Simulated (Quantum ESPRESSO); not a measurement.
CoO under changes of volume

One of the cells (9.578 Å³/atom); the others are scaled copies at fixed shape and fractional positions:

```
Co O
1.0
     1.50547    0.86918    2.43993
    -1.50547    0.86918    2.43993
     0.00000   -1.73837    2.43993
Co O
1 1
Direct
  0.00000 0.00000 0.00000
  0.50000 0.50000 0.50000
```

The cell is a database's computed one.

- Program: Quantum ESPRESSO 7.5
- Functional: PBEsol
- Potentials or basis: GBRV 1.5 PBEsol
- Cutoff: 762 eV
- Density cutoff: 6095 eV
- k mesh: 11 × 11 × 11
- Occupations: fermi-dirac, width 0.05 eV
- Spin: collinear spin, ferromagnetic start
- Starting moments: [2.0, 0.0] μB

```csv
volume (Å³/atom),energy over the lowest point (meV/atom),pressure (GPa),moment (μB per cell)
9.003,?,?,?
9.195,0.00,-1.5,2.94
9.387,3.64,-5.2,2.98
9.578,11.81,-8.8,2.99
9.770,24.19,-12.1,3.00
9.961,40.38,-15.0,3.00
10.153,59.94,-17.7,3.00
```

**Question.** What does the run at 9.003 Å³/atom give?

**Answer.** Energy over the lowest point 0.86 meV/atom; pressure 2.5 GPa; moment 2.88 μB per cell.

Worked out: A Birch-Murnaghan fit of order 3 (a polynomial in V^(-2/3)) to the other rows has its minimum at 9.15 Å³/atom, just outside them, with B0 = V·E''(V) = 208 GPa and B' = 3.8 at fixed shape and positions, which overstates the stiffness. It gives 1.52 meV/atom at 9.003 Å³/atom, against the run's 0.86, and -dE/dV = 3.6 GPa, against 2.5. A parabola through the other rows of the moment, of slope 0.212 μB per Å³/atom there, extrapolates to 2.91 μB, against the run's 2.88.

Energies are extrapolated to zero smearing.

Caveats: a cell with one magnetic atom can't hold antiferromagnetic order, which such compounds often take.

Time and hardware: 7 timed runs behind this (PBEsol single point; inputs of 2 atoms) needed 37 to 46 s of wall time each (median 42 s), on 2 MPI ranks of Intel Xeon 6975P-C (Granite Rapids). Launch command: `OMP_NUM_THREADS=1 mpirun -n 2 pw.x -nk 2 -in pw.in > pw.out`. The hosts were shared with other jobs.
